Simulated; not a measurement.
Runs of the program on HfN. Symmetry: Fm-3m, No. 225, cubic system. The conventional cell has a = 4.512 Å, b = 4.512 Å, c = 4.512 Å, α = 90.00°, β = 90.00°, γ = 90.00°. Around Hf (site symmetry m-3m) lie 6 N at 2.26 Å. N (site symmetry m-3m) is surrounded by 6 Hf at 2.26 Å.

| task | level | cell | cutoff (eV) | pressure (GPa) | relaxed volume (Å³/atom) |
| --- | --- | --- | --- | --- | --- |
| relaxation of cell and atoms | r2SCAN+D3(BJ) | relaxed | - | 0.0 | 11.48 |
| band structure | r2SCAN | as given | 344 | 2.6 | - |
| relaxation of cell and atoms | r2SCAN | relaxed | - | 0.0 | 11.59 |
| relaxation of cell and atoms | r2SCAN+D4 | relaxed | - | 0.0 | (a) |

Alike in all rows: potentials or basis all-electron LAPW, scalar-relativistic; no spin polarisation; k mesh 10 × 10 × 10; smearing fermi-dirac 0.05 eV; basis error allowed 0.001 eV/atom.

Problem. Estimate the missing entries.

Solution. (a) 11.52.

Caveats: the dispersion damping was fitted for another functional or another form of the correction (some runs).

Wall times with 2 atoms in the input: r2SCAN band structure, 36 s; r2SCAN+D3(BJ) cell relaxation, 39 s; r2SCAN+D4 cell relaxation, 72 s; r2SCAN cell relaxation, 76 s. They ran on one thread of Arm Neoverse N1. The times give a sense of scale, and aren't a controlled comparison. The hosts were shared, and the program was a development build.
